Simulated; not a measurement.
# CuPd (R-3m): further runs

One crystal, CuPd, is run at these levels: r2SCAN; tasks: relaxation of cell and atoms.

All numbers are computed with an electronic-structure code; they aren't measurements. Logs are shortened: lines on timing, memory, paths and dates and some standing lists are left out, and cuts for length are marked.

**1. The structure**

The structure is trigonal, space group R-3m (No. 166). Conventional cell: a = 2.709 Å, b = 2.709 Å, c = 12.657 Å, α = 90.00°, β = 90.00°, γ = 120.00°. Around Pd (site symmetry -3m) lie 6 Cu at 2.63 Å and 6 Pd at 2.71 Å. Cu (site symmetry -3m) has 6 Pd at 2.63 Å and 6 Cu at 2.71 Å as nearest neighbours.

The cell comes from a database or a generator and needn't be the stable form of this composition.

**2. Relaxation of cell and atoms, r2SCAN, target pressure 20 GPa, at which the enthalpy is minimised**

Input file input.yaml:

```yaml
crystal:
  lattice:
    - [1.3545766024, 0.782065166, 4.2189548006]
    - [-1.3545766024, 0.782065166, 4.2189548006]
    - [0.0, -1.5641303321, 4.2189548006]
  atoms:
    - { symbol: Pd, position: [0.5, 0.5, 0.5] }
    - { symbol: Cu, position: [0.0, 0.0, 0.0] }
hamiltonian:
  xc: r2scan
  pseudopotentials: { kind: paw }
kpoints:
  mp_grid: { grid: [11, 11, 11] }
scf:
  occupations: { method: fermi_dirac, width: 0.05 }
output:
  forces: true
  stress: true
  eigenvalues: true
relax:
  f_tol: 0.01
  max_steps: 40
  cell: { stress_tol: 0.05, p_target: 20.0 }
```

Potentials or basis: built-in PAW.

Launch:

```sh
dft run input.yaml --threads 2 --pin off --max-ram 5632MiB --backend cpu --events-out ev --progress --plain --runs-dir out
```

The log of the run:

```text
Warning: RAYON_NUM_THREADS=2 ignored (pool sized by the plan → 2); use --threads N
basis.fft_grid_basis auto: the FFT boxes are laid along the combinations [[1, 0, -1], [0, 1, -1], [0, 0, 1]] of the cell's own vectors, 2.709, 2.709 and 4.500 Å long. The dense box has 20×20×36 points. Along the cell's own vectors, as sized, it would have 36×36×36, 3.24 times as many. Of the 12 symmetry operations that the crystal satisfies within crystal.symmetry.tolerance (time reversal apart; of a slab, those that keep its plane) the dense box along the cell's own vectors carries 12, and the one as laid loses 8 of those. basis.fft_grid_basis: typed keeps the cell's own vectors: state it where this run's energies or levels are differenced outside the engine with another run's, or held beside a run that keeps those vectors.
Engine: dft, aarch64-unknown-linux-gnu
Pseudopotentials: kind: paw
Pseudopotential: Pd, paw, valence charge 18, recommended cutoff 500 eV (meta_gga), Pd.paw
Pseudopotential: Cu, paw, valence charge 19, recommended cutoff 500 eV (meta_gga), Cu.paw
Functional definition: r2SCAN
  parameter k0 = 0.174
  parameter k1 = 0.065
  parameter a1 = 4.9479
  exchange = r2scan_x(k0 = k0, k1 = k1, a1 = a1)
  correlation = r2scan_c
Crystal: 2 atoms, lattice volume = 26.817 Å³
Basis set: ecut = 500 eV, 675 PW (Γ), FFT grids on a1−a3, a2−a3, a3, exchange–correlation on 80×80×144 points (64 copies of the dense FFT grid, shifted against one another)
Bands: 23, of which v1, the nominal top of the filled ones, is band 19 counted from 1 (18 counted from 0)
Symmetry: 12 space group operations
Space group: R-3m (ITA 166), of the structure as read, at distance tolerance 3.0e-5 Å
k-points: 146 of 1331
Non-local potential: Pd, projectors of the file, l = 0: 2, l = 1: 2, l = 2: 2, l = 3: 1
Non-local potential: Cu, projectors of the file, l = 0: 3, l = 1: 2, l = 2: 3, l = 3: 1
PAW form: soft (Blöchl's): semilocal exchange-correlation on the pseudo side does not see the compensation charge
PAW frozen core: Pd, regenerated for the run's functional (the file was generated under x = pbe(κ = 0.804, μ = 0.2195149727645171), c = pbe(β = 0.06672455060314922))
PAW frozen core: Cu, regenerated for the run's functional (the file was generated under x = pbe(κ = 0.804, μ = 0.2195149727645171), c = pbe(β = 0.06672455060314922))
PAW one-centre angular grid: Pd, 590 points (default); XC on 160 Gauss nodes
PAW one-centre angular grid: Cu, 590 points (default); XC on 160 Gauss nodes
Initial density: superposition of atomic densities (neutral atoms: chi_scale 0, normalization atom), corrected by the library's trained network
Initial wavefunctions: pseudopotential atomic-orbital guess
Functional: x = r2scan, c = r2scan; τ floored in thin density (d = 2e-4 eV/Å³)
SCF iter   1: F=—  HF=-13617.194122 eV  |F-HF|=—  |Δ(HF+E_count)|=         —  Δρ=3.91e-2  dr2=2.40e-1  dr2_τ=9.39e-3  ethr=1.77e-3  ⟨swp⟩=5.8  Hψ=13727  notcnv=0
preconditioner: auto → Kerker (q_TF=auto, 2.879 Å⁻¹)  [metal: Δε(μ)=0.016 eV  Ē_g=11.340 eV  σ=0.050 eV  W_gap=0.08  n_scr=14 (ndim 8)  ℏωp=32.9 eV  f_vac=0.000  D(μ)=0.71/eV (n_scr^D=2)]
SCF iter   2: F=—  HF=-13617.193201 eV  |F-HF|=—  |Δ(HF+E_count)|=   9.22e-4  Δρ=2.23e-2  dr2=8.39e-2  dr2_τ=3.22e-3  ethr=6.49e-4  ⟨swp⟩=2.0  Hψ=6306  notcnv=0  defer=29
SCF iter   3: F=—  HF=-13617.172699 eV  |F-HF|=—  |Δ(HF+E_count)|=   2.05e-2  Δρ=1.22e-2  dr2=2.60e-2  dr2_τ=6.15e-4  ethr=2.27e-4  ⟨swp⟩=2.1  Hψ=5372  notcnv=0  defer=29
SCF iter   4: F=—  HF=-13617.169409 eV  |F-HF|=—  |Δ(HF+E_count)|=   3.29e-3  Δρ=4.26e-3  dr2=3.91e-3  dr2_τ=1.74e-4  ethr=7.03e-5  ⟨swp⟩=1.7  Hψ=4697  notcnv=0  defer=28
SCF iter   5: F=—  HF=-13617.168775 eV  |F-HF|=—  |Δ(HF+E_count)|=   6.34e-4  Δρ=1.84e-3  dr2=6.65e-4  dr2_τ=1.51e-5  ethr=1.06e-5  ⟨swp⟩=2.4  Hψ=4578  notcnv=0  defer=28
SCF iter   6: F=—  HF=-13617.169171 eV  |F-HF|=—  |Δ(HF+E_count)|=   3.96e-4  Δρ=6.18e-4  dr2=7.85e-5  dr2_τ=4.98e-6  ethr=1.80e-6  ⟨swp⟩=2.0  Hψ=4969  notcnv=0  defer=28
SCF iter   7: F=—  HF=-13617.169186 eV  |F-HF|=—  |Δ(HF+E_count)|=   1.48e-5  Δρ=2.85e-4  dr2=1.86e-5  dr2_τ=4.47e-7  ethr=2.12e-7  ⟨swp⟩=2.1  Hψ=3847  notcnv=0  defer=28
SCF iter   8: F=—  HF=-13617.169195 eV  |F-HF|=—  |Δ(HF+E_count)|=   9.08e-6  Δρ=6.01e-5  dr2=9.30e-7  dr2_τ=1.91e-8  ethr=5.04e-8  ⟨swp⟩=2.0  Hψ=4223  notcnv=0  defer=28
SCF iter   9: F=-13617.169196 eV  HF=-13617.169196 eV  |F-HF|=1.33e-9  |Δ(HF+E_count)|=   1.05e-6  Δρ=1.66e-5  dr2=7.56e-8  dr2_τ=1.31e-9  ethr=2.70e-10  ⟨swp⟩=3.8  Hψ=13697  notcnv=0
SCF 1 converged in 9 iterations: F = -13617.169196 eV  dr2 = 7.56e-8
relax step   1: F+E_penalty+E_count = -13617.16919637 eV  Δ(F+E_penalty+E_count) = +0.000e0 eV  max|allowed force component| = 3.155e-30 eV/Å  Δτ_max = 0.0000 Å  P = -0.641 GPa  Ω = 26.817 Å³  (9 SCF iters, dr2 threshold 1.00e-7 eV, accepted)
Crystal: 2 atoms, lattice volume = 23.589 Å³
Basis set: ecut = 500 eV, 597 PW (Γ), FFT grids on a1−a3, a2−a3, a3, exchange–correlation on 80×80×144 points (64 copies of the dense FFT grid, shifted against one another)
Initial density: handed on by an earlier stage of this run
Initial wavefunctions: those handed on with the density
iter 1 solved again at ethr=8.65e-4 eV; its pass at ethr=3.10e-3 eV (dr2=3.20e-1 eV) is discarded
SCF iter   1: F=—  HF=-13616.317238 eV  |F-HF|=—  |Δ(HF+E_count)|=         —  Δρ=3.01e-2  dr2=3.21e-1  dr2_τ=5.15e-1  ethr=8.65e-4  ⟨swp⟩=1.0  Hψ=17192  notcnv=0
preconditioner: auto → none  [metal: Δε(μ)=0.009 eV  Ē_g=12.448 eV  σ=0.050 eV  W_gap=0.04  n_scr=8 (ndim 8)  ℏωp=35.0 eV  f_vac=0.000  D(μ)=0.99/eV (n_scr^D=2)]
[... 60 lines left out ...]
SCF 6 converged in 8 iterations: F = -13617.038750 eV  dr2 = 5.02e-12
relax step   6: F+E_penalty+E_count = -13617.03875006 eV  Δ(F+E_penalty+E_count) = +2.486e-3 eV  max|allowed force component| = 3.366e-29 eV/Å  Δτ_max = 0.0000 Å  P = +19.908 GPa  Ω = 24.403 Å³  stress off target by 9.63e-2 GPa  SCF on the basis re-selected at this cell (its energy is not comparable with the rows above)  (8 SCF iters)
basis re-selected at this cell: Δ(F+E_penalty+E_count) = +2.486e-3 eV, ΔP = -0.093 GPa vs the last step (what re-selecting the basis moved, of the pressure what is left beyond the Pulay correction that the steps carried, after the strain that the cell walked since its last selection, with what the two solves' SCF thresholds leave and, on support functions, any second-order correction that the steps lacked; it is no measure of the basis error at this ecutwfc). The dense FFT grid was sized anew with the basis: this SCF ran on 20×20×32 points, the steps before it on 20×20×36, so part of this shift can come from that change (see relax.cell in the input reference). This SCF's stress stands 9.63e-2 GPa from its target on what of the cell is left free (relax.cell.stress_tol is 5.00e-2 GPa) and its largest allowed force component is 3.37e-29 eV/Å (relax.f_tol is 1.00e-2 eV/Å): not within both, so this SCF does not close the relaxation
Crystal: 2 atoms, lattice volume = 24.395 Å³
iter 1 solved again at ethr=8.41e-9 eV; its pass at ethr=3.10e-3 eV (dr2=3.11e-6 eV) is discarded
SCF iter   1: F=—  HF=-13617.037735 eV  |F-HF|=—  |Δ(HF+E_count)|=         —  Δρ=1.01e-4  dr2=3.28e-6  dr2_τ=3.76e-6  ethr=8.41e-9  ⟨swp⟩=2.3  Hψ=14371  notcnv=0
preconditioner: auto → none  [insulator: Δε(μ)=0.117 eV  Ē_g=12.100 eV  σ=0.050 eV  W_gap=0.51  n_scr=8 (ndim 8)  ℏωp=34.5 eV  f_vac=0.000  D(μ)=0.56/eV (n_scr^D=2)  ε∞_Penn≈9.1]
SCF iter   2: F=—  HF=-13617.037742 eV  |F-HF|=—  |Δ(HF+E_count)|=   6.75e-6  Δρ=1.70e-4  dr2=9.65e-6  dr2_τ=5.45e-7  ethr=8.41e-9  ⟨swp⟩=2.0  Hψ=5292  notcnv=0  recentre
SCF iter   3: F=—  HF=-13617.037741 eV  |F-HF|=—  |Δ(HF+E_count)|=   1.52e-6  Δρ=5.62e-5  dr2=4.61e-7  dr2_τ=4.02e-9  ethr=8.41e-9  ⟨swp⟩=2.0  Hψ=4773  notcnv=0
SCF iter   4: F=—  HF=-13617.037741 eV  |F-HF|=—  |Δ(HF+E_count)|=   8.47e-8  Δρ=2.14e-5  dr2=7.74e-8  dr2_τ=5.70e-9  ethr=1.24e-9  ⟨swp⟩=2.1  Hψ=4037  notcnv=0
SCF iter   5: F=—  HF=-13617.037741 eV  |F-HF|=—  |Δ(HF+E_count)|=  6.60e-10  Δρ=1.33e-5  dr2=5.07e-8  dr2_τ=1.60e-9  ethr=6.26e-11  ⟨swp⟩=4.2  Hψ=11519  notcnv=0
SCF iter   6: F=-13617.037740 eV  HF=-13617.037740 eV  |F-HF|=8.92e-9  |Δ(HF+E_count)|=   7.73e-9  Δρ=6.15e-6  dr2=1.15e-8  dr2_τ=1.83e-10  ethr=6.26e-11  ⟨swp⟩=3.0  Hψ=10677  notcnv=0
SCF 7 converged in 6 iterations: F = -13617.037740 eV  dr2 = 1.15e-8
relax step   7: F+E_penalty+E_count = -13617.03774049 eV  Δ(F+E_penalty+E_count) = +1.010e-3 eV  max|allowed force component| = 3.366e-29 eV/Å  Δτ_max = 0.0000 Å  P = +19.999 GPa  Ω = 24.395 Å³  energy of the carried Pulay correction = +1.101e-5 eV  (6 SCF iters, dr2 threshold 2.32e-8 eV, accepted)
iter 1 solved again at ethr=8.15e-9 eV; its pass at ethr=3.10e-3 eV (dr2=3.02e-6 eV) is discarded
SCF iter   1: F=—  HF=-13617.037728 eV  |F-HF|=—  |Δ(HF+E_count)|=         —  Δρ=5.38e-6  dr2=7.27e-9  dr2_τ=9.37e-10  ethr=8.15e-9  ⟨swp⟩=3.8  Hψ=23586  notcnv=0
SCF iter   2: F=—  HF=-13617.037728 eV  |F-HF|=—  |Δ(HF+E_count)|=   4.41e-8  Δρ=4.35e-6  dr2=5.53e-9  dr2_τ=5.26e-10  ethr=1.97e-11  ⟨swp⟩=2.0  Hψ=5774  notcnv=0
SCF iter   3: F=—  HF=-13617.037728 eV  |F-HF|=—  |Δ(HF+E_count)|=  2.80e-10  Δρ=3.67e-6  dr2=3.42e-9  dr2_τ=8.47e-11  ethr=1.49e-11  ⟨swp⟩=2.2  Hψ=4702  notcnv=0
SCF iter   4: F=—  HF=-13617.037728 eV  |F-HF|=—  |Δ(HF+E_count)|=  3.78e-10  Δρ=1.32e-6  dr2=4.25e-10  dr2_τ=1.03e-11  ethr=9.25e-12  ⟨swp⟩=1.0  Hψ=3358  notcnv=0
SCF iter   5: F=-13617.037728 eV  HF=-13617.037728 eV  |F-HF|=1.27e-11  |Δ(HF+E_count)|=  1.82e-11  Δρ=3.19e-7  dr2=1.44e-11  dr2_τ=1.14e-12  ethr=1.00e-12  ⟨swp⟩=4.1  Hψ=15392  notcnv=0
SCF 8 converged in 5 iterations: F = -13617.037728 eV  dr2 = 1.44e-11
relax step   8: F+E_penalty+E_count = -13617.03772823 eV  Δ(F+E_penalty+E_count) = +1.226e-5 eV  max|allowed force component| = 2.524e-29 eV/Å  Δτ_max = 0.0000 Å  P = +19.999 GPa  Ω = 24.395 Å³  stress off target by 8.46e-4 GPa  SCF on the basis re-selected at this cell (its energy is not comparable with the rows above)  (5 SCF iters)
basis re-selected at this cell: Δ(F+E_penalty+E_count) = +1.226e-5 eV, ΔP = -0.000 GPa vs the last step (what re-selecting the basis moved, of the pressure what is left beyond the Pulay correction that the steps carried, after the strain that the cell walked since its last selection, with what the two solves' SCF thresholds leave and, on support functions, any second-order correction that the steps lacked; it is no measure of the basis error at this ecutwfc). This SCF's stress stands 8.46e-4 GPa from its target on what of the cell is left free (relax.cell.stress_tol is 5.00e-2 GPa) and its largest allowed force component is 2.52e-29 eV/Å (relax.f_tol is 1.00e-2 eV/Å): within both
SCF converged after 5 iterations
Free energy (F): -13617.037728 eV
Harris-Foulkes:  -13617.037728 eV  (|F-HF|=1.27e-11)
Internal energy: -13617.032804 eV  (E = F + TS)
E sigma→0 (E₀):  -13617.035266 eV
Entropy (-TS):   -0.004924 eV (-2.462 meV/atom)
Fermi energy:    20.305559 eV
--- Per-component energies (eV) ---
  E_band       = -458.779077
  E_kinetic    = 819.860962
  E_local      = -5621.299462  (includes V_loc(G=0)·N_el)
  E_nonlocal   = 615.699736
  E_hartree    = 2452.224786
  E_xc         = -245.828373
  E_vxc        = -359.744525  (∫ρ·V_xc dr)
  E_paw        = -5452.969861  (= ΣΔE_a)
  E_vpaw       = -843.942068  (= ΣTr[D̂ρ^β])
  E_aug_tail   = 0.000233  (compensation charges beyond the density's cutoff)
  E_vtau       = 26.196757  (kinetic-family band-sum trace: ∫τ·v_τ [+ j·A + Jᵃ·Aᵃ] dr)
  E_ewald      = -6183.967631
  E_core_change = -0.753195  (= ΣΔE_core)
  E_smearing   = -0.004924  (= −TS)
  E_closure    = 0.000000  (closes the sum)
  Σ components = -13617.037728   (vs F -13617.037728, Δ=0.00e0)
--- Forces (eV/Å), atoms counted from 1 ---
  atom   1  Pd     0.00000000     0.00000000    -0.00000000
  atom   2  Cu     0.00000000     0.00000000    -0.00000000
  max |Σ_I F_I| component: 1.51e-28 eV/Å
--- Stress (GPa, compression-positive) ---
       19.999154      -0.000000       0.000000
       -0.000000      19.999154       0.000000
        0.000000       0.000000      19.999500
  P = ⅓ Tr σ = 19.9993 GPa (199.993 kbar)
--- Band table (eV; the first three rows and the last of 146) ---
  k-point 0: bands = ["-95.6759", "-66.5375", "-51.5383", "-51.4661", "-51.4661", "-31.4059", "-31.1717", "-31.1717", "11.3881", "14.3540", "16.7479", "16.7479", "17.3405", "17.3405", "17.5665", "18.5228", "18.5228", "19.8017", "19.8017", "20.9241", "27.8444", "38.3994", "41.1407"]
  k-point 1: bands = ["-95.6754", "-66.5315", "-51.5377", "-51.4710", "-51.4673", "-31.3998", "-31.2167", "-31.1825", "11.6801", "14.5717", "16.6084", "16.9288", "17.2050", "17.4099", "17.6236", "18.4316", "18.5608", "18.8409", "19.7270", "22.1497", "27.9463", "38.3986", "39.9050"]
  k-point 2: bands = ["-95.6740", "-66.5156", "-51.5360", "-51.4843", "-51.4707", "-31.3838", "-31.3367", "-31.2113", "12.5012", "15.0885", "16.3374", "16.7678", "17.3523", "17.6442", "17.7334", "17.8933", "18.3216", "18.7148", "19.5264", "23.8352", "28.3697", "35.4896", "39.2765"]
  k-point 145: bands = ["-95.6754", "-66.5317", "-51.5368", "-51.4710", "-51.4673", "-31.4042", "-31.2168", "-31.1826", "13.7432", "14.0173", "16.5784", "16.7531", "17.2817", "17.4060", "17.7217", "17.8195", "18.2455", "18.4385", "19.1001", "19.3793", "35.2707", "38.0005", "38.9282"]
--- Relaxed structure (6 steps of the walk, 6 accepted, 2 SCFs on fresh bases) ---
  F+E_penalty+E_count = -13617.03772823 eV   max|allowed force component| = 2.524e-29 eV/Å   (the final SCF, on the basis selected at the relaxed cell)
  cell:  # Å, volume = 24.3947 Å³
    - [1.3110374403384157, 0.7569278190808771, 4.097087156445766]
    - [-1.3110374403384157, 0.7569278190808771, 4.097087156445766]
    - [8.214571743131378e-34, -1.5138556382103094, 4.097087156436796]
  atoms:
    - { symbol: Pd, position: [0.49999999999999994, 0.49999999999999994, 0.5] }
    - { symbol: Cu, position: [-2.786774112626688e-35, -2.786774112626688e-35, -3.5563431123526923e-35] }
```

Wall time 47 s (2 threads of Arm Neoverse V1, shared host); peak memory 0.46 GiB.

What came out:

```yaml
Free_energy: -13617.0377 eV
Relaxed_volume: 12.20 Å³/atom
Relaxed_cell: a = 4.368 Å, b = 4.368 Å, c = 4.368 Å, α = 34.93°, β = 34.93°, γ = 34.93°
Space_group_after_relaxing_to_0.05_Å: R-3m (No. 166)
Energy_change_on_relaxing_the_enthalpy_is_what_falls: +65.7 meV/atom
Ionic_steps: 8
Pressure_after_relaxing: 20.0 GPa
Band_gap_on_the_k_mesh: none (metal or under the smearing width)
```

Step by step:
```
step  energy change (eV)  largest force (eV/Å)  volume (Å³)
   1              0.0000                0.0000        26.82
   2              0.2548                0.0000        23.59
   3              0.1089                0.0000        24.57
   4              0.1262                0.0000        24.42
   5              0.1280                0.0000        24.40
   6              0.1304                0.0000        24.40
   7              0.1315                0.0000        24.39
   8              0.1315                0.0000        24.39
```

Final structure:
```cif
data_structure
_symmetry_space_group_name_H-M 'P 1'
_symmetry_Int_Tables_number 1
_cell_length_a 4.3678
_cell_length_b 4.3678
_cell_length_c 4.3678
_cell_angle_alpha 34.934
_cell_angle_beta 34.934
_cell_angle_gamma 34.934
_cell_volume 24.39
loop_
_atom_site_label
_atom_site_type_symbol
_atom_site_fract_x
_atom_site_fract_y
_atom_site_fract_z
_atom_site_occupancy
Pd1 Pd 0.50000 0.50000 0.50000 1
Cu1 Cu 0.00000 0.00000 0.00000 1
```

Caveat: the plane-wave basis is chosen anew once the cell has moved, so the energies of steps on either side of that aren't comparable; the PAW data sets come from PBE, with cores solved anew for the run's functional, which leaves a small shift of forces and pressure.

**3. Relaxation of cell and atoms, r2SCAN, target pressure 30 GPa, at which the enthalpy is minimised**

Changes to input.yaml since step 2:

```diff
@@ -22,2 +22,2 @@
   max_steps: 40
-  cell: { stress_tol: 0.05, p_target: 20.0 }
+  cell: { stress_tol: 0.05, p_target: 30.0 }
```

Potentials or basis: built-in PAW.

Launch:

```sh
dft run input.yaml --threads 2 --pin off --max-ram 5632MiB --backend cpu --events-out ev --progress --plain --runs-dir out
```

Run time: 46 s. Hardware: 2 threads of Arm Neoverse V1, shared host; peak memory 0.46 GiB.

The run converged. Its results:

```yaml
Free_energy: -13616.9119 eV
Relaxed_volume: 11.79 Å³/atom
Relaxed_cell: a = 4.321 Å, b = 4.321 Å, c = 4.321 Å, α = 34.91°, β = 34.91°, γ = 34.91°
Space_group_after_relaxing_to_0.05_Å: R-3m (No. 166)
Energy_change_on_relaxing_the_enthalpy_is_what_falls: +128.6 meV/atom
Ionic_steps: 8
Pressure_after_relaxing: 30.0 GPa
Band_gap_on_the_k_mesh: none (metal or under the smearing width)
```

The path:
| step | energy change (eV) | largest force (eV/Å) | volume (Å³) |
| --- | --- | --- | --- |
| 1 | 0.0000 | 0.0000 | 26.82 |
| 2 | 0.3112 | 0.0000 | 23.30 |
| 3 | 0.2385 | 0.0000 | 23.67 |
| 4 | 0.2516 | 0.0000 | 23.60 |
| 5 | 0.2526 | 0.0000 | 23.59 |
| 6 | 0.2557 | 0.0000 | 23.59 |
| 7 | 0.2573 | 0.0000 | 23.58 |
| 8 | 0.2573 | 0.0000 | 23.58 |

Final structure:
```
CELL_PARAMETERS angstrom
1.29603 0.74826 4.05310
-1.29603 0.74826 4.05310
0.00000 -1.49652 4.05310
ATOMIC_POSITIONS crystal
Pd 0.50000 0.50000 0.50000
Cu 0.00000 0.00000 0.00000
```

Levels at points of the mesh, in eV from the Fermi level:
```
           k point  band 16  band 17  band 18  band 19  band 20  band 21  band 22  band 23
(0.00, 0.00, 0.00)    -1.87    -1.87    -0.52    -0.52     0.53     7.80    18.11    20.96
```

Caveat: the plane-wave basis is chosen anew once the cell has moved, so the energies of steps on either side of that aren't comparable; the PAW data sets come from PBE, with cores solved anew for the run's functional, which leaves a small shift of forces and pressure.
